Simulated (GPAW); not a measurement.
Input of a GPAW 26.7.0 run:

run.py

```python
from ase import Atoms
from ase.filters import FrechetCellFilter
from ase.io import write
from ase.optimize import BFGS
from ase.units import GPa
from gpaw import GPAW, PW, setup_paths

setup_paths.insert(0, '.')

atoms = Atoms(['Pt', 'Al', 'Al'],
              cell=[[0.0, 2.955, 2.955],
                    [2.955, 0.0, 2.955],
                    [2.955, 2.955, 0.0]],
              scaled_positions=[[0.0, 0.0, 0.0],
                                [0.75, 0.75, 0.75],
                                [0.25, 0.25, 0.25]],
              pbc=True)

calc = GPAW(mode=PW(600),
            xc='PBEsol',
            kpts={'size': (8, 8, 8), 'gamma': True},
            occupations={'name': 'fermi-dirac', 'width': 0.05},
            nbands=23,
            convergence={'density': 1e-05, 'forces': 0.0001},
            maxiter=150,
            txt='gpaw.txt')
atoms.calc = calc
opt = BFGS(FrechetCellFilter(atoms, scalar_pressure=30 * GPa), trajectory='relax.traj', logfile='-')
done = opt.run(fmax=0.02, steps=60)
calc.write('gs.gpw')
write('result.traj', atoms)
print('Converged:', done)
print('Cell:', atoms.cell.cellpar().round(4))
print('Volume:', round(atoms.get_volume(), 4))
print(atoms.get_scaled_positions().round(5))
```

Potentials or basis: PAW data sets generated in the run's folder for this functional, pw.

The run is started by

```bash
$ gpaw-setup -f PBEsol Al Pt
$ OMP_NUM_THREADS=1 python run.py
```

(1) What does it give for the band gap on the k mesh?

(2) What does it give for the relaxed volume?

Results:

(1) none (metal or under the smearing width).

(2) 14.68 Å³/atom.

Caveat: the real-space grid changes only in steps as the cell moves.

Timing: the PBEsol cell relaxation behind this (3 atoms in its input) took 78 s (wall time) on one thread of Intel Xeon Platinum 8488C (Sapphire Rapids). The host was shared with other jobs, which can slow a run.
